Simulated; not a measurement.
ethylene glycol on a (001) slab of WS$_{2}$ (R3m (No. 160)), 3 planes, outer planes S (top) and S (bottom), 1 a cell of 77.7 Å², relaxed and still whole (its atoms last):

```xyz
37
Lattice="9.4716 0.0000 0.0000 -4.7358 8.2027 0.0000 0.0000 0.0000 24.7921" Properties=species:S:1:pos:R:3 pbc="T T T"
S     3.1572    1.8228    8.0000
S     1.5786    4.5570    8.0000
S     0.0000    7.2912    8.0000
S     6.3144    1.8228    8.0000
S     4.7358    4.5570    8.0000
S     3.1572    7.2912    8.0000
S     0.0000    1.8228    8.0000
S    -1.5786    4.5570    8.0000
S    -3.1572    7.2912    8.0000
W     1.5777    0.9102    9.5766
W     0.0002    3.6457    9.5759
W    -1.5791    6.3801    9.5774
W     4.7367    0.9107    9.5769
W     3.1565    3.6473    9.5794
W     1.5782    6.3799    9.5761
W     7.8925    0.9112    9.5765
W     6.3148    3.6455    9.5766
W     4.7365    6.3803    9.5771
S     3.1571    1.8220   11.1502
S     1.5769    4.5592   11.1513
S     0.0001    7.2908   11.1546
S     6.3148    1.8230   11.1546
S     4.7376    4.5581   11.1526
S     3.1570    7.2908   11.1547
S    -0.0013    1.8209   11.1521
S    -1.5778    4.5564   11.1549
S    -3.1572    7.2919   11.1556
O     3.2309    3.8192   13.9417
C     2.2591    3.7411   14.9933
C     1.1923    2.7650   14.5377
O     1.7106    1.4615   14.2963
H     3.9821    4.3523   14.2422
H     2.7243    3.3801   15.9258
H     1.7961    4.7271   15.1812
H     0.4287    2.6637   15.3210
H     0.6968    3.1653   13.6340
H     2.4376    1.5701   13.6559
```

Method: DFT PBE+D3(BJ), scalar-relativistic, plane waves, PAW. Cutoff 420 eV; k points 2×2×1 on the computed 37-atom cell (Γ-centred); Gaussian smearing, width 0.05 eV; no spin polarisation. A dipole correction removes the field between periodic images along c.

It binds with 0.35 eV a molecule against the clean slab and the free molecule (no zero-point or thermal terms); its shortest contact is H–S 2.62 Å. Take first-order desorption with no barrier to adsorption, no reaction on the face and an assumed prefactor of 10^13 s⁻¹.

(1) How long does a molecule stay at 300 K?

(2) Where does its peak lie in a desorption experiment heated at 5 K/s?

(3) Is this physisorption or chemisorption?

## Answers

(1) τ = ν⁻¹·exp(E/k_BT) with k_BT = 0.0259 eV: E/k_BT = 13.5, so τ ≈ 8×10^-8 s. At about one hit a site a second (10⁻⁶ mbar) the coverage is near τ × 1 s⁻¹, so a layer needs roughly 1×10^1 mbar.

(2) The peak obeys E/(k_B·T_p²) = (ν/β)·exp(−E/k_BT_p). Solving gives T_p ≈ 136 K (E/k_BT_p = 29.8). An error of 0.1 eV in E moves it by about 39 K, and larger molecules have larger prefactors, which lowers it.

(3) The tightest contact, O–S 3.25 Å, is 1.90 times the sum of covalent radii, and deformation and lateral interaction add up to 0.00 eV; under 0.01 e cross the plane between them. This is physisorption.

The reference crystal is a form of WS2, which isn't its usual structure.

Wall-clock times, where recorded: PBE+D3(BJ) single point (3 runs, 10 to 37 atoms), 5.1 to 23 s each on 4 threads; PBE+D3(BJ) cell relaxation (3 atoms), 29 s on one thread; PBE+D3(BJ) relaxation (4 runs, 10 to 37 atoms), 29 s to 8.1 min each on 4 threads. They ran on various AMD EPYC, Arm Neoverse and Intel Xeon processors. Launch command of the longest: `dft run input.yaml --threads 4 --pin off --max-ram 10240MiB --backend cpu --events-out ev --progress --plain --runs-dir out`. This isn't a like-for-like benchmark. The hosts were shared, and the program was a development build.
